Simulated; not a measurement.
A run of the program:

input.yaml

```yaml
crystal:
  lattice:
    - [0.0, 2.19985822, 2.19985822]
    - [2.19985822, 0.0, 2.19985822]
    - [2.19985822, 2.19985822, 0.0]
  atoms:
    - { symbol: Cr, position: [0.75, 0.75, 0.75], spin: 3.0 }
    - { symbol: "N", position: [0.0, 0.0, 0.0] }
hamiltonian:
  xc: blyp
  pseudopotentials: { kind: paw }
magnetization:
  spin_polarized: true
kpoints:
  mp_grid: { grid: [10, 10, 10] }
scf:
  occupations: { method: fermi_dirac, width: 0.05 }
output:
  forces: true
  stress: true
  eigenvalues: true
relax:
  f_tol: 0.01
  max_steps: 40
  cell: { stress_tol: 0.05 }
```

Potentials or basis: built-in PAW.

The run is started by

```console
$ dft run input.yaml --threads 2 --pin off --max-ram 5632MiB --backend cpu --events-out ev --progress --plain --runs-dir out
```

Hardware: 2 threads of Intel(R) Xeon(R) Processor @ 2.50GHz (Skylake/Cascade Lake), with other jobs on the host.

Task: How long does it take, and how much memory?

Result: Wall time 40 s on 2 threads of Intel(R) Xeon(R) Processor @ 2.50GHz (Skylake/Cascade Lake), on a shared host, peak memory 0.37 GiB. Counts: scf iterations 54, plane waves 411, k points 47, bands 15, ion steps 7.
